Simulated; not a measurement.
# Does relaxation matter for the field gradients of ZnSO4?

Start: an entry of the Crystallography Open Database (COD), taken as it stands.

```
Zn S O
1.0
     8.60400    0.00000    0.00000
     0.00000    6.74600    0.00000
     0.00000    0.00000    4.77400
Zn S O
4 4 16
Direct
  0.00000 0.00000 0.00000
  0.50000 0.00000 0.50000
  0.50000 0.50000 0.50000
  0.00000 0.50000 0.00000
  0.18029 0.25000 0.46659
  0.31971 0.75000 0.96659
  0.68029 0.25000 0.03341
  0.81971 0.75000 0.53341
  0.12790 0.25000 0.76220
  0.37210 0.75000 0.26220
  0.62790 0.25000 0.73780
  0.87210 0.75000 0.23780
  0.35450 0.25000 0.45220
  0.14550 0.75000 0.95220
  0.85450 0.25000 0.04780
  0.64550 0.75000 0.54780
  0.12670 0.06890 0.32950
  0.37330 0.93110 0.82950
  0.62670 0.43110 0.17050
  0.87330 0.56890 0.67050
  0.87330 0.93110 0.67050
  0.62670 0.06890 0.17050
  0.37330 0.56890 0.82950
  0.12670 0.43110 0.32950
```

Atoms are numbered from 1 in the order listed; like atoms form one site, named after its first atom.

Computed with an electronic-structure code: DFT, PBE, plane waves and PAW, scalar-relativistic, 420 eV cutoff, Γ-centred 3×3×4 k-points, Fermi–Dirac smearing 0.02 eV.

The largest force at the start is 0.97 eV/Å. Relaxing the ions at fixed cell moves them by 0.046 Å at most (atom 9, O) and 0.033 Å rms. End positions:

```
CELL_PARAMETERS angstrom
8.60400 0.00000 0.00000
0.00000 6.74600 0.00000
0.00000 0.00000 4.77400
ATOMIC_POSITIONS crystal
Zn 0.00000 0.00000 0.00000
Zn 0.50000 0.00000 0.50000
Zn 0.50000 0.50000 0.50000
Zn 0.00000 0.50000 0.00000
S 0.17882 0.25000 0.47222
S 0.32118 0.75000 0.97222
S 0.67882 0.25000 0.02778
S 0.82118 0.75000 0.52778
O 0.12831 0.25000 0.77178
O 0.37169 0.75000 0.27178
O 0.62831 0.25000 0.72822
O 0.87169 0.75000 0.22822
O 0.35502 0.25000 0.45041
O 0.14498 0.75000 0.95041
O 0.85502 0.25000 0.04959
O 0.64498 0.75000 0.54959
O 0.12495 0.06567 0.33640
O 0.37505 0.93433 0.83640
O 0.62495 0.43433 0.16360
O 0.87505 0.56567 0.66360
O 0.87505 0.93433 0.66360
O 0.62495 0.06567 0.16360
O 0.37505 0.56567 0.83640
O 0.12495 0.43433 0.33640
```

```tsv
site	atom	moved (Å)	first shell before	first shell after	V_zz before (10²¹ V/m²)	η before
Zn	1	0.000	6 O at 1.97–2.31 Å	6 O at 1.98–2.29 Å	7.16	0.83
S	5	0.030	4 O at 1.46–1.50 Å	4 O at 1.48–1.52 Å	-1.07	0.62
O9	9	0.046	1 S at 1.48 Å	1 S at 1.49 Å, 2 Zn at 2.29 Å	13.72	0.30
O13	13	0.010	1 S at 1.50 Å, 2 Zn at 2.11 Å	1 S at 1.52 Å, 2 Zn at 2.11 Å	13.81	0.52
O17	17	0.042	1 S at 1.46 Å, 1 Zn at 1.97 Å, angle 137°	1 S at 1.48 Å, 1 Zn at 1.98 Å, angle 136°	13.90	0.27
```

(1) How do the gradients change?

Answers

(1) 

```csv
site,atom,V_zz after,η after,change of V_zz
Zn,1,6.68,0.76,-0.48
S,5,-1.02,0.76,+0.05
O9,9,14.16,0.28,+0.44
O13,13,14.34,0.49,+0.53
O17,17,14.39,0.30,+0.49
```

The largest change of V_zz is on O13, from 13.81 to 14.34. In per cent, |V_zz| changes by -7 on Zn, -5 on S, +3 to +4 on O (all sites that start above 0.5).

Time and hardware: of two timed runs behind this (inputs of 24 atoms), the shorter took 31 s of wall time and the longer 1.7 min, on one thread of Arm Neoverse V2. Launch command: `dft run input.yaml --threads 1 --pin off --max-ram 3072MiB --backend cpu --events-out ev --progress --plain --runs-dir out`. The hosts were shared with other jobs. The program was a development build.
